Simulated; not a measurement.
Runs of the program on ThIr5. It takes space group P6/mmm (No. 191, hexagonal). The conventional cell has a = 5.315 Å, b = 5.315 Å, c = 4.288 Å, α = 90.00°, β = 90.00°, γ = 120.00°. Around Th (site symmetry 6/mmm) lie 18 Ir at 3.07 to 3.41 Å. Ir (site symmetry mmm) has 8 Ir at 2.64 to 2.66 Å as nearest neighbours. Ir (site symmetry -6m2) is surrounded by 6 Ir at 2.64 Å.

| task | level | potentials or basis | spin | U | cell | k mesh | cutoff (eV) | smearing | hubbard projectors | double counting | temperature | mesh quality | gap on the mesh (eV) | pressure (GPa) |
| --- | --- | --- | --- | --- | --- | --- | --- | --- | --- | --- | --- | --- | --- | --- |
| density of states | r2SCAN | built-in PAW | SOC, no magnetisation | - | as given | 6 × 6 × 6 | 500 | fermi-dirac 0.05 eV | - | - | - | not flagged | none | (b) |
| electron localisation function | LDA | built-in PAW | off | - | as given | 6 × 6 × 6 | 420 | gaussian 0.01 eV | - | - | - | not flagged | none | -6.5 |
| single point | PBE | built-in PAW | off | - | atoms moved at random, drawn with an rms of 0.05 Å | 6 × 6 × 6 | 420 | fermi-dirac 0.05 eV | - | - | - | not flagged | none | 7.0 |
| ladder of functionals | PBE+U | NC with PseudoDojo standard (PBE files) | SOC, no magnetisation | Ir d U = 1 eV, Th f U = 4 eV | as given | 6 × 6 × 6 | 960 | cold 0.05 eV | atomic | fll (the default) | - | not flagged | none | 9.0 |
| atomic charges | B3LYP5 | built-in PAW | off | - | as given | 4 × 4 × 4 | 420 | fermi-dirac 0.01 eV | - | - | - | coarse | none | (a) |
| single point | PBE | built-in PAW | off | - | as given | 6 × 6 × 6 | 420 | fermi-dirac 0.05 eV | - | - | - | not flagged | none | 6.5 |

**Question.** Fill in the values left out.

**Answer.** (a) 11.0; (b) 2.4.

Caveats: some runs use coarse meshes; spin-orbit coupling is left out, which moves the levels of the heavy elements (some runs); the magnetic or orbital state may not be the lowest (some runs); the PAW data sets come from PBE, with cores solved anew for the run's functional, which leaves a small shift of forces and pressure (some runs); U without spin polarisation on a metal has little footing (some runs); the U is typed as a test and isn't derived for this compound (some runs); the thresholds are loose for stress (some runs).

A k mesh can miss the band edges, and rows without SOC leave out spin-orbit coupling on Ir, Th.

A gap of «none» marks a metal or a gap under the smearing width.

The runs don't all hold the same shells in valence.

Timing: 6 timed runs behind this (inputs of 6 atoms) took 4.9 s to 5.8 min of wall time each (median 72 s), on 2 threads of Arm Neoverse V1. Launch command: `dft run input.yaml --threads 2 --pin off --max-ram 5120MiB --backend cpu --events-out ev --progress --plain --runs-dir out`. The hosts were shared, and the program was a development build.
